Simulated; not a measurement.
AlGaN2: strain energy, fitted

AlGaN2, P3m1, a = 3.147 Å, c = 5.096 Å. The structure is a Materials Project entry; whether it is the stable form wasn't checked. The program: PBEsol, PAW, 420 eV, Γ-centred 12×12×6 mesh on 4 atoms, Gaussian smearing 0.02 eV; no spin polarisation. Series: strain along c alone, the other axes held, atoms relaxed; x is the strain in per cent. y is the free energy over the unstrained cell, V0 = 10.925 Å³/atom.

| x (%) | y (meV/atom) |
| --- | --- |
| -6.0 | ? |
| -4.0 | 21.02 |
| -2.0 | 5.23 |
| 0.0 | 0.00 |
| 2.0 | 5.11 |
| 4.0 | 20.06 |
| 6.0 | 44.15 |

Q: Fit y = c2 x² + c3 x³ to the other rows, turn c2 into a modulus, and predict the missing energy.

A: Least squares on the rows shown. y = 1.2809 x² − 0.0088386 x³. In eV per unit strain² c2 is 12.81; this is C33 with relaxed ions (E = ½ C33 V0 ε²): 2 × 12.81 × 160.2 / (10.925) = 376 GPa. At x = -6.0 the fit asked for gives 48.02 meV/atom. The run gave 47.29 meV/atom, so the fit is 0.73 meV/atom too high, 1.5 % of the span of the series, against an rms of 0.07 meV/atom on the fitted rows. The row lies outside the fitted range. With a term in x⁴ added, a fit to the same known rows predicts 47.38 meV/atom, so most of the miss is curvature that the known rows already hold.

Cost: 14 of the runs behind this (inputs of 4 atoms) took 6.4 to 48 s of wall time each (median 11 s), on one thread of Arm Neoverse V2. Of these: PBEsol single point, 6.4 s; PBEsol relaxation (6 runs), 26 to 48 s each. The times give a sense of scale, and aren't a controlled comparison. The hosts were shared with other jobs. The program was a development build.
